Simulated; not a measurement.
Crystal: Mg3Fe.

```
Fe Mg
1.0
     2.93339    0.00000    0.00000
     0.00000    4.66957    0.00000
     0.00000    0.00000    5.14882
Fe Mg
1 3
Cartesian
  0.0000 0.0000 0.8177
  0.0000 2.3348 4.4169
  1.4667 2.3348 1.6485
  1.4667 0.0000 3.4146
```

The cell comes from a database or a generator and needn't be the stable form of this composition.

- Program: an electronic-structure code
- Task: relaxation of cell and atoms
- Functional: PBE
- Potentials or basis: built-in PAW
- Cutoff: 420 eV (not typed: the program's choice for these potentials)
- k mesh: 7 × 5 × 4
- Occupations: fermi-dirac, width 0.05 eV
- Spin: collinear spin, ferromagnetic start
- Starting moments: [3.0, 0.0, 0.0, 0.0] μB
- Hubbard terms: Fe d U = 4 eV

At the start: volume 17.63 Å³/atom.

**Question.** Where does the relaxation end?

**Answer.** It ends after 14 steps and the volume is 20.15 Å³/atom (+14.3 %); space group Pm (No. 6, to 0.05 Å); moment 2.99 μB per cell.

The path:
```csv
step,energy change (eV),largest force (eV/Å),volume (Å³)
1,0.0000,0.5636,70.53
2,-0.2541,0.0838,79.93
3,-0.2568,0.0286,80.53
4,-0.2574,0.0050,80.62
5,-0.2574,0.0037,80.68
6,-0.2597,0.0038,80.68
7,-0.2598,0.0022,80.79
8,-0.2598,0.0022,80.79
9,-0.2741,0.0271,80.79
10,-0.2762,0.0152,80.63
11,-0.2765,0.0072,80.59
12,-0.2765,0.0024,80.61
13,-0.2765,0.0024,80.61
14,-0.2765,0.0024,80.61
```

Final structure:
```cif
data_structure
_symmetry_space_group_name_H-M 'P 1'
_symmetry_Int_Tables_number 1
_cell_length_a 3.0764
_cell_length_b 4.9260
_cell_length_c 5.3200
_cell_angle_alpha 90.000
_cell_angle_beta 90.994
_cell_angle_gamma 90.000
_cell_volume 80.61
loop_
_atom_site_label
_atom_site_type_symbol
_atom_site_fract_x
_atom_site_fract_y
_atom_site_fract_z
_atom_site_occupancy
Fe1 Fe 0.00005 0.00000 0.16552 1
Mg1 Mg 0.99975 0.50000 0.84307 1
Mg2 Mg 0.50497 0.50000 0.32563 1
Mg3 Mg 0.49524 0.00000 0.66578 1
```

Caveat: the magnetic or orbital state may not be the lowest; the plane-wave basis is chosen anew once the cell has moved, so the energies of steps on either side of that aren't comparable; the U is typed as a test and isn't derived for this compound.

Time and hardware: the PBE+U cell relaxation behind this (4 atoms in its input) needed 5.2 min on 2 threads of Arm Neoverse V1, with a peak memory of 1.1 GiB. Command: `dft run input.yaml --threads 2 --pin off --max-ram 5632MiB --backend cpu --events-out ev --progress --plain --runs-dir out`. The host was shared with other jobs. The program was a development build.
